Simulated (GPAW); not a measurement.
# Fitting the PBEsol+D4 energy curve of TiPd

Space group Pm-3m (No. 221). a = 3.180 Å, b = 3.180 Å, c = 3.180 Å, α = 90.00°, β = 90.00°, γ = 90.00°
```json
{"atom": "Pd", "site": "1a", "symmetry": "m-3m", "x": "0.0000", "y": "0.0000", "z": "0.0000"}
{"atom": "Ti", "site": "1b", "symmetry": "m-3m", "x": "0.5000", "y": "0.5000", "z": "0.5000"}
```

The cell was scaled at fixed shape and fractions and run with GPAW, PAW data sets generated for this functional, cutoff 600 eV; PBEsol+D4, k mesh 7 × 7 × 7 on the cell of 2 atoms, fermi-dirac occupations of 0.05 eV, no spin polarisation, no spin-orbit coupling. Energies are those that the program minimises, any entropy of the smearing included. For a metal such a mesh isn't converged to the digits shown.

```csv
V (Å³/atom),energy over the lowest row (meV/atom)
15.1140,0.00
15.4356,0.64
15.7571,8.07
16.0787,21.88
16.4003,41.22
16.7219,?
17.0434,93.77
```

**Question.** Fit the third-order Birch-Murnaghan form, give V0, B0 and B′, and predict the energy left open.

**Answer.** With y = (V0/V)^(2/3), E = E0 + (9 V0 B0/16) [(y - 1)³ B′ + (y - 1)² (6 - 4y)]. Least squares through the rows shown give V0 = 15.2497 Å³/atom, E0 = -0.66 meV, B0 = 177.6 GPa (1 eV/Å³ = 160.218 GPa) and B′ = 4.77, with a largest miss of 0.07 meV, so B0 and B′ are loose. At V = 16.7219 the form with these constants gives 65.32 meV; the run gave 65.37 meV an atom.

The fitted minimum lies well below the volume of the listed cell, which corresponds to the row at 21.88 meV/atom. Added dispersion attraction may contribute to this contraction, as may the semilocal functional's own preference for short metallic bonds. If the listed cell was measured on the hot cubic phase, missing thermal expansion would act in the same direction.

The substantial bulk modulus fits a metal held together by Ti-Pd d-d hybridisation, with largely bonding states filled. Stretching weakens the orbital overlap, whereas compression raises the kinetic energy and closed-shell repulsion steeply, hence the positive B′. Only one row lies on the compressed side of the minimum, however, so B′ mostly reflects softening under expansion. The close prediction for the open row is an interpolation and supports the smoothness of the curve there, not its behaviour under pressure.

A minimum in volume doesn't establish that the cubic phase is stable: TiPd transforms martensitically on cooling, through shear and atomic shuffles that uniform scaling cannot probe.

Run time: the PBEsol+D4 equation of state behind this (2 atoms in its input) took 90 s on one thread of Arm Neoverse V2. The host was shared with other jobs.
